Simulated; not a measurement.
# CaMn2P2 (P-3m1): from the first guess to the electronic structure, part 2 of 2

Task: find the zero-pressure cell of CaMn2P2 (P-3m1) and describe its electrons.

DFT PBE, scalar-relativistic, plane waves, PAW. Earlier steps stand in the parts before. Spin polarisation is switched off on purpose; where the compound carries moments, volume, stiffness and gap are then not the real material's.

### 3 Relaxing cell and atoms once more, on the mesh of the new cell

Input file input.yaml:

```yaml
crystal:
  lattice:
    - [3.7545198804, 0.0, 0.0]
    - [-1.8772599402, 3.2515095955, 0.0]
    - [0.0, 0.0, 6.7096110265]
  atoms:
    - { symbol: Ca, position: [0.0, 0.0, 0.0] }
    - { symbol: Mn, position: [0.3333333333, 0.6666666667, 0.6201108352] }
    - { symbol: Mn, position: [0.6666666667, 0.3333333333, 0.3798891648] }
    - { symbol: P, position: [0.3333333333, 0.6666666667, 0.2922894904] }
    - { symbol: P, position: [0.6666666667, 0.3333333333, 0.7077105096] }
basis:
  ecutwfc: 420
  ecutrho_ratio: 4
kpoints:
  mp_grid: { grid: [12, 12, 6] }
hamiltonian:
  xc: pbe
scf:
  occupations: { method: gaussian, width: 0.05 }
output:
  forces: true
  stress: true
  eigenvalues: true
relax:
  f_tol: 0.01
  max_steps: 30
  cell: { stress_tol: 0.04 }
```

On the command line:

```bash
$ dft run input.yaml --threads 2 --pin off --max-ram 5120MiB --backend cpu --events-out ev --progress --plain --runs-dir out
```

Output, cut to the lines that bear on the results:

```text
Warning: RAYON_NUM_THREADS=2 ignored (pool sized by the plan → 2); use --threads N
[...]
Pseudopotentials: kind: paw
Pseudopotential: Ca, paw, valence charge 10, recommended cutoff 420 eV (normal), Ca.paw
Pseudopotential: Mn, paw, valence charge 15, recommended cutoff 420 eV (normal), Mn.paw
Pseudopotential: P, paw, valence charge 5, recommended cutoff 420 eV (normal), P.paw
Functional definition: PBE
[...]
Crystal: 5 atoms, lattice volume = 81.910 Å³
Basis set: ecut = 420 eV, 1619 PW (Γ), exchange–correlation on 54×54×90 points (8 copies of the dense FFT grid, shifted against one another)
Bands: 30, of which v1, the nominal top of the filled ones, is band 25 counted from 1 (24 counted from 0)
Symmetry: 12 space group operations
Space group: P-3m1 (ITA 164), of the structure as read, at distance tolerance 4.3e-5 Å
k-points: 100 of 864
[...]
--- Stress (GPa, compression-positive) ---
       -0.007192      -0.000000       0.000000
       -0.000000      -0.007192      -0.000000
        0.000000      -0.000000      -0.005100
  P = ⅓ Tr σ = -0.0065 GPa (-0.065 kbar)
--- Band table (eV; the first three rows and the last of 100) ---
[...]
--- Relaxed structure (1 steps of the walk, 1 accepted, 1 SCFs on fresh bases) ---
  F+E_penalty+E_count = -11129.08861669 eV   max|allowed force component| = 3.891e-4 eV/Å   (the final SCF, on the basis selected at the relaxed cell)
  cell:  # Å, volume = 81.9100 Å³
    - [3.7545198804345765, 0.0, 0.0]
    - [-1.8772599402172883, 3.2515095954700564, 0.0]
    - [0.0, 0.0, 6.7096110265]
  atoms:
    - { symbol: Ca, position: [0.0, 0.0, 0.0] }
    - { symbol: Mn, position: [0.3333333333333333, 0.6666666666666666, 0.6201108352] }
    - { symbol: Mn, position: [0.6666666666666665, 0.3333333333333333, 0.3798891648] }
    - { symbol: P, position: [0.3333333333333333, 0.6666666666666666, 0.2922894904] }
    - { symbol: P, position: [0.6666666666666665, 0.3333333333333333, 0.7077105096] }
```

Wall time 19 s (2 threads of AMD EPYC 7R43 (Zen 3), shared host); peak memory 0.57 GiB.

The steps of the relaxation:

```tsv
step	energy from step 1 (meV/atom)	largest force component (eV/Å)	pressure (GPa)	volume (Å³/atom)
1	0.0	0.000	-0.01	16.382
2	0.0	0.000	-0.01	16.382
```

Step 1 is the start. Step 2 repeats the geometry before it on a plane-wave basis chosen anew for the final cell, which leaves the energy as it was. The run keeps the 12 symmetry operations that it found, so it can't reach a distortion that breaks them.

This gives: volume 16.382 Å³/atom, pressure -0.01 GPa, no gap.

### 4 The cell, before and after

The cell before and after:

| cell as typed | before | after | change |
| --- | --- | --- | --- |
| a (Å) | 4.101 | 3.755 | -8.5 % |
| b (Å) | 4.101 | 3.755 | -8.5 % |
| c (Å) | 6.856 | 6.710 | -2.1 % |
| volume (Å³/atom) | 19.976 | 16.382 | -18.0 % |
| shortest distance (Å) | 2.488 | 2.200 | -11.6 % |
| space group | P-3m1 | P-3m1 | same |

### 5 A single point with the electronic structure

Changes to input.yaml since step 3:

```diff
@@ -16,2 +16,8 @@
   mp_grid: { grid: [12, 12, 6] }
+  band_path:
+    path:
+      - [[0.0, 0.0, 0.0], [0.5, 0.0, 0.0], [0.33333333, 0.33333333, 0.0], [0.0, 0.0, 0.0], [0.0, 0.0, 0.5], [0.5, 0.0, 0.5], [0.33333333, 0.33333333, 0.5], [0.0, 0.0, 0.5]]
+      - [[0.5, 0.0, 0.5], [0.5, 0.0, 0.0]]
+      - [[0.33333333, 0.33333333, 0.5], [0.33333333, 0.33333333, 0.0]]
+    npoints: 14
 hamiltonian:
@@ -20,2 +26,3 @@
   occupations: { method: gaussian, width: 0.05 }
+  n_extra_bands: 19
 output:
@@ -24,5 +31,4 @@
   eigenvalues: true
-relax:
-  f_tol: 0.01
-  max_steps: 30
-  cell: { stress_tol: 0.04 }
+  populations: true
+  dos: { projected: true, de: 0.02, nscf_kmesh: { grid: [18, 18, 9] } }
+  bader: true
```

On the command line:

```bash
$ dft run input.yaml --threads 2 --pin off --max-ram 5120MiB --backend cpu --events-out ev --progress --plain --runs-dir out
```

Output:

```text
Warning: RAYON_NUM_THREADS=2 ignored (pool sized by the plan → 2); use --threads N
scf.n_extra_bands = 19 over 25 filled bands (N_el = 50.0): the run solves 44 bands
Engine: dft, x86_64-unknown-linux-gnu
Pseudopotentials: kind: paw
Pseudopotential: Ca, paw, valence charge 10, recommended cutoff 420 eV (normal), Ca.paw
Pseudopotential: Mn, paw, valence charge 15, recommended cutoff 420 eV (normal), Mn.paw
Pseudopotential: P, paw, valence charge 5, recommended cutoff 420 eV (normal), P.paw
Functional definition: PBE
  parameter kappa = 0.804
  parameter beta = 0.06672455060314922
  exchange = pbe_x(kappa = kappa, mu = beta*pi^2/3)
  correlation = pbe_c(beta = beta)
Crystal: 5 atoms, lattice volume = 81.910 Å³
Basis set: ecut = 420 eV, 1619 PW (Γ), exchange–correlation on 54×54×90 points (8 copies of the dense FFT grid, shifted against one another)
Bands: 44, of which v1, the nominal top of the filled ones, is band 25 counted from 1 (24 counted from 0)
Symmetry: 12 space group operations
Space group: P-3m1 (ITA 164), of the structure as read, at distance tolerance 4.3e-5 Å
k-points: 100 of 864
Non-local potential: Ca, projectors of the file, l = 0: 3, l = 1: 2, l = 2: 2
Non-local potential: Mn, projectors of the file, l = 0: 3, l = 1: 2, l = 2: 3, l = 3: 1
Non-local potential: P, projectors of the file, l = 0: 2, l = 1: 2, l = 2: 2
PAW form: soft (Blöchl's): semilocal exchange-correlation on the pseudo side does not see the compensation charge
PAW one-centre angular grid: Ca, 110 points (default); XC on 64 Gauss nodes
PAW one-centre angular grid: Mn, 590 points (default); XC on 64 Gauss nodes
PAW one-centre angular grid: P, 110 points (default); XC on 64 Gauss nodes
Initial density: superposition of atomic densities (neutral atoms: chi_scale 0, normalization atom), corrected by the library's trained network
Initial wavefunctions: pseudopotential atomic-orbital guess
Functional: x = pbe(κ = 0.804, μ = 0.2195149727645171), c = pbe(β = 0.06672455060314922)
SCF iter   1: F=—  HF=-11129.090780 eV  |F-HF|=—  |Δ(HF+E_count)|=         —  Δρ=5.43e-3  dr2=2.63e-2  ethr=1.77e-3  ⟨swp⟩=7.7  Hψ=23994  notcnv=0  defer=457
preconditioner: auto → Kerker (q_TF=auto, 2.513 Å⁻¹)  [metal: Δε(μ)=0.004 eV  Ē_g=12.745 eV  σ=0.050 eV  W_gap=0.05  n_scr=22 (ndim 8)  ℏωp=23.2 eV  f_vac=0.000  D(μ)=7.86/eV (n_scr^D=98)]
SCF iter   2: F=—  HF=-11129.089808 eV  |F-HF|=—  |Δ(HF+E_count)|=   9.72e-4  Δρ=3.32e-3  dr2=6.76e-3  ethr=5.25e-5  ⟨swp⟩=1.8  Hψ=5537  notcnv=0  defer=750
SCF iter   3: F=—  HF=-11129.088908 eV  |F-HF|=—  |Δ(HF+E_count)|=   9.00e-4  Δρ=1.01e-3  dr2=1.99e-3  ethr=1.35e-5  ⟨swp⟩=2.1  Hψ=4413  notcnv=0  defer=750
SCF iter   4: F=—  HF=-11129.088709 eV  |F-HF|=—  |Δ(HF+E_count)|=   1.99e-4  Δρ=4.92e-4  dr2=7.66e-4  ethr=3.99e-6  ⟨swp⟩=1.1  Hψ=3105  notcnv=0  defer=750
SCF iter   5: F=—  HF=-11129.088644 eV  |F-HF|=—  |Δ(HF+E_count)|=   6.54e-5  Δρ=3.68e-4  dr2=2.40e-4  ethr=1.53e-6  ⟨swp⟩=1.1  Hψ=3096  notcnv=0  defer=750
SCF iter   6: F=—  HF=-11129.088624 eV  |F-HF|=—  |Δ(HF+E_count)|=   2.00e-5  Δρ=1.10e-4  dr2=2.33e-5  ethr=4.81e-7  ⟨swp⟩=1.4  Hψ=3147  notcnv=0  defer=750
SCF iter   7: F=—  HF=-11129.088617 eV  |F-HF|=—  |Δ(HF+E_count)|=   6.79e-6  Δρ=2.77e-5  dr2=1.32e-6  ethr=4.66e-8  ⟨swp⟩=1.9  Hψ=3605  notcnv=0  defer=750
SCF iter   8: F=-11129.088617 eV  HF=-11129.088617 eV  |F-HF|=4.38e-9  |Δ(HF+E_count)|=   8.28e-8  Δρ=5.19e-6  dr2=2.65e-8  ethr=2.00e-10  ⟨swp⟩=10.9  Hψ=27295  notcnv=0
SCF 1 converged in 8 iterations: F = -11129.088617 eV  dr2 = 2.65e-8
NSCF: frozen V_eff on 129 k-points
NSCF: frozen V_eff on 293 k-points
SCF converged after 8 iterations
Free energy (F): -11129.088617 eV
Harris-Foulkes:  -11129.088617 eV  (|F-HF|=4.38e-9)
Internal energy: -11129.078258 eV  (E = F + TS)
E sigma→0 (E₀):  -11129.083437 eV
Entropy (-TS):   -0.010358 eV (-2.072 meV/atom)
Fermi energy:    11.369035 eV
--- Per-component energies (eV) ---
  E_band       = -625.205746
  E_kinetic    = 1045.429072
  E_local      = -6155.943332  (includes V_loc(G=0)·N_el)
  E_nonlocal   = 609.113947
  E_hartree    = 2571.676625
  E_xc         = -493.753081
  E_vxc        = -592.071133  (∫ρ·V_xc dr)
  E_paw        = -4595.338921  (= ΣΔE_a)
  E_vpaw       = -675.084420  (= ΣTr[D̂ρ^β])
  E_aug_tail   = -0.000020  (compensation charges beyond the density's cutoff)
  E_ewald      = -4110.262549
  E_smearing   = -0.010358  (= −TS)
  E_closure    = 0.000000  (closes the sum)
  Σ components = -11129.088617   (vs F -11129.088617, Δ=0.00e0)
--- Forces (eV/Å), atoms counted from 1 ---
  atom   1  Ca    -0.00000000     0.00000000     0.00000000
  atom   2  Mn     0.00000000     0.00000000    -0.00029507
  atom   3  Mn    -0.00000000    -0.00000000     0.00029507
  atom   4  P     -0.00000000    -0.00000000    -0.00037341
  atom   5  P      0.00000000     0.00000000     0.00037341
  max |Σ_I F_I| component: 2.31e-18 eV/Å
--- Stress (GPa, compression-positive) ---
       -0.007240      -0.000000       0.000000
       -0.000000      -0.007240      -0.000000
        0.000000      -0.000000      -0.004909
  P = ⅓ Tr σ = -0.0065 GPa (-0.065 kbar)
--- Band table (eV; the first three rows and the last of 100) ---
  k-point 0: bands = ["-67.5008", "-67.4726", "-36.3837", "-36.3837", "-36.3122", "-36.3122", "-36.1814", "-36.1025", "-29.0571", "-10.1281", "-10.0549", "-10.0549", "-0.7411", "0.7296", "6.2760", "7.7689", "7.7689", "7.8893", "7.9815", "7.9815", "10.2251", "10.2251", "11.0525", "11.5716", "11.5716", "13.5803", "13.5803", "13.5863", "14.7315", "15.0090", "15.0090", "15.1852", "15.1852", "15.5850", "16.1003", "16.1003", "16.8215", "18.7465", "18.7465", "20.4804", "20.8069", "20.8069", "21.2134", "21.2894"]
  k-point 1: bands = ["-67.5008", "-67.4726", "-36.3837", "-36.3837", "-36.3122", "-36.3122", "-36.1814", "-36.1025", "-29.0571", "-10.1286", "-10.0549", "-10.0549", "-0.6891", "0.6470", "6.3662", "7.7415", "7.7415", "7.8591", "8.0082", "8.0082", "10.2564", "10.2564", "11.0684", "11.5367", "11.5367", "13.2133", "13.5718", "13.5718", "14.7795", "14.7795", "15.0719", "15.3259", "15.3259", "15.8327", "16.3211", "16.3211", "16.7073", "18.7348", "18.7348", "20.0678", "20.4614", "20.4614", "20.8982", "21.6950"]
  k-point 2: bands = ["-67.5008", "-67.4726", "-36.3837", "-36.3837", "-36.3122", "-36.3122", "-36.1814", "-36.1025", "-29.0571", "-10.1294", "-10.0549", "-10.0549", "-0.5635", "0.4620", "6.5623", "7.6989", "7.6989", "7.7798", "8.0496", "8.0496", "10.3227", "10.3227", "11.1185", "11.4657", "11.4657", "12.7198", "13.5462", "13.5462", "14.5523", "14.5523", "15.4137", "15.4137", "15.4547", "16.3661", "16.5625", "16.8322", "16.8322", "18.5144", "18.5144", "19.6493", "20.0635", "20.0635", "20.1260", "22.1826"]
  k-point 99: bands = ["-67.4866", "-67.4866", "-36.4013", "-36.3665", "-36.3665", "-36.3035", "-36.1280", "-36.1280", "-29.0366", "-10.1953", "-10.1953", "-10.0711", "1.0782", "1.0782", "6.7104", "6.7104", "7.3331", "7.3716", "8.4444", "8.4444", "9.5533", "9.7681", "10.5864", "10.5864", "10.7362", "11.4834", "11.4834", "12.6130", "12.6130", "13.4226", "15.2119", "15.2119", "16.3749", "17.5887", "17.5887", "18.3359", "18.5493", "18.6752", "18.6752", "20.4296", "20.4296", "21.3397", "22.6019", "23.0470"]
--- Löwdin populations: 5 sites ---
  site symbol       q [e]
     0     Ca      8.4666
     1     Mn     14.7442
     2     Mn     14.7442
     3      P      5.5307
     4      P      5.5307
  spilling = 0.019671 (of n_electrons = 50.000000)
--- Bader charges: 5 sites ---
  site symbol  charge [e]  shift [e]
     0     Ca      1.3338     0.0002
     1     Mn      0.4494     0.0015
     2     Mn      0.4493     0.0015
     3      P     -1.1163     0.0014
     4      P     -1.1162     0.0014
  estimated error of the sums over rays = 8.2e-4 e
```

Wall time 80 s (2 threads of AMD EPYC 7R43 (Zen 3), shared host); peak memory 0.86 GiB.

In short: volume 16.382 Å³/atom, pressure -0.01 GPa, a metal on this mesh.

Levels next to the Fermi level at the named points, in eV from the Fermi level:

```tsv
point	filled	empty
Γ	-1.14 -1.14 -0.32	0.20 0.20 2.21
M	-0.99 -0.48 -0.01	0.03 0.03 0.07
K	-0.67 -0.67 -0.55	0.14 0.14 0.74
A	-1.01 -1.01 -0.21	0.06 0.06 1.14
L	-0.75 -0.13 -0.08	0.17 0.48 1.93
H	-0.78 -0.78 -0.63	0.11 0.11 1.24
```

Bands that cross the Fermi level on the path (counted from 0), with the number of crossings: 23: 4, 24: 4, 25: 11.

States per cell in windows of 1 eV (zero at the Fermi level), total and by projection:

```tsv
from	to	total	Mn 3d	P 3p
-7	-6	0.00	0.00	0.00
-6	-5	0.66	0.10	0.44
-5	-4	3.32	0.75	2.02
-4	-3	5.57	2.16	3.14
-3	-2	2.45	0.67	1.66
-2	-1	4.35	3.69	0.24
-1	0	5.24	4.42	0.24
0	1	4.60	3.50	0.45
1	2	3.08	1.62	0.74
2	3	2.67	1.27	0.81
3	4	1.89	0.35	0.29
4	5	3.56	0.32	0.31
5	6	5.39	0.24	0.31
```

The projection uses the shells of the potentials' files: it has no valence p orbitals on Ca, Mn, nor d on Ca, so such weight is missing from the shares.

### 6 What came out

The summary covers parts 1 to 2. Changes of volume or cell count from the first structure of part 1.

| quantity | value |
| --- | --- |
| space group | P-3m1 (No. 164) |
| conventional cell | a = 3.755 Å, b = 3.755 Å, c = 6.710 Å, α = 90.00°, β = 90.00°, γ = 120.00° |
| volume | 16.382 Å³/atom |
| pressure | -0.01 GPa |
| gap | none (metal) |
| states at the Fermi level | about 5.6 (mean within 0.5 eV; 9.7 at the level itself) per eV per cell |
| Bader charges | Ca +1.33; Mn +0.45; P -1.12 e |

In words: From the first run shown, the volume went from 19.98 to 16.38 Å³/atom (-18.0 %) in 2 runs, where the pressure is zero within 0.01 GPa. There is no gap at this level of theory; the largest share of the states at the Fermi level is Mn 3d (92 % of the projected weight). The Bader partition leaves Ca most positive, at +1.33 e. Measured lattice constant a of CaMn2P2: 4.1013 Å (300 K; “First-order transitions at the Neel temperatures of trigonal SrMn2P2 and CaMn2P2 single crystals containing corrugated-honeycomb Mn sublattices”, 2021, arxiv:2105.02394). This calculation gives 3.755 Å (-8.5 %). 3 values of this kind are on record (4.0887 to 4.1013 Å); this one was drawn at random among those near their median, those with a stated uncertainty first. The calculation is for 0 K without zero-point motion. A measured lattice constant c of CaMn2P2 is 6.8564 Å (300 K; “First-order transitions at the Neel temperatures of trigonal SrMn2P2 and CaMn2P2 single crystals containing corrugated-honeycomb Mn sublattices”, 2021, arxiv:2105.02394); the calculated 6.710 Å misses it by -2.1 %. 3 values of this kind are on record (6.8207 to 6.8564 Å); this one was drawn at random among those near their median, those with a stated uncertainty first. Spin polarisation wasn't allowed in this run.
